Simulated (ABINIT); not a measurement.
Write the native input for ABINIT 10.8.3 (patched build) that does the following.

```
Task                : band structure
Functional          : LDA
Potentials or basis : PseudoDojo NC SR LDA v0.4.1 standard
Cutoff              : 1116 eV
k mesh              : 10 × 10 × 8
Occupations         : fermi-dirac, width 0.05 eV
Spin                : no spin polarisation
```

NbB2:

```
Nb B
1.0
     3.08600    0.00000    0.00000
    -1.54300    2.67255    0.00000
     0.00000    0.00000    3.30600
Nb B
1 2
Direct
  0.00000 0.00000 0.00000
  0.66667 0.33333 0.50000
  0.33333 0.66667 0.50000
```

The input as run:

run.abi

```
# Datasets: ground state, then fixed potential
ndtset 2

# Pseudopotentials
pp_dirpath "./"
pseudos "Nb.upf, B.upf"

# Structure
acell 5.8316948206 5.8316948206 6.247434568
rprim
     1.0000000000     0.0000000000     0.0000000000
    -0.5000000000     0.8660254038     0.0000000000
     0.0000000000     0.0000000000     1.0000000000
ntypat 2
znucl 41 5
natom 3
typat 1 2 2
xred
     0.0000000000     0.0000000000     0.0000000000
     0.6666666667     0.3333333333     0.5000000000
     0.3333333333     0.6666666667     0.5000000000

# Plane-wave basis
ecut 41.0

# Exchange and correlation
ixc 7

# Bands and occupations
occopt 3
tsmear 0.05 eV

# SCF cycle
nstep 100

# Output
iomode 3
prtwf 0
prteig 0
prtebands 0
enunit 1
prtden1 1
prtvha1 1
prtvclmb1 1
prtpot1 1
prtelf1 1

# Dataset 1
kptopt1 1
ngkpt1 10 10 8
nshiftk1 1
shiftk1 0.0 0.0 0.0
nband1 14
tolvrs1 1.0e-10

# Dataset 2: bands along G-M-K-G-A-L-H-A
iscf2 -2
getden2 1
nband2 18
nbdbuf2 2
tolwfr2 1.0e-12
kptopt2 -7
ndivsm2 6
prteig2 1
kptbounds2
     0.0000000000     0.0000000000     0.0000000000
     0.5000000000     0.0000000000     0.0000000000
     0.3333333333     0.3333333333     0.0000000000
     0.0000000000     0.0000000000     0.0000000000
     0.0000000000     0.0000000000     0.5000000000
     0.5000000000     0.0000000000     0.5000000000
     0.3333333333     0.3333333333     0.5000000000
     0.0000000000     0.0000000000     0.5000000000
```

Potentials or basis: PseudoDojo NC SR LDA v0.4.1 standard.

The run is started by

```console
$ abinit run.abi > log 2>&1
```

Results of the run:

```
Pressure                                              : -4.8 GPa
Band gap on the k mesh                                : none (metal or under the smearing width)
Valence electrons inside the program's atomic spheres : Nb 9.49; B 2.81
```

Wall time 97 s on 1 thread of Arm Neoverse V2 (shared host), peak memory 0.11 GiB.
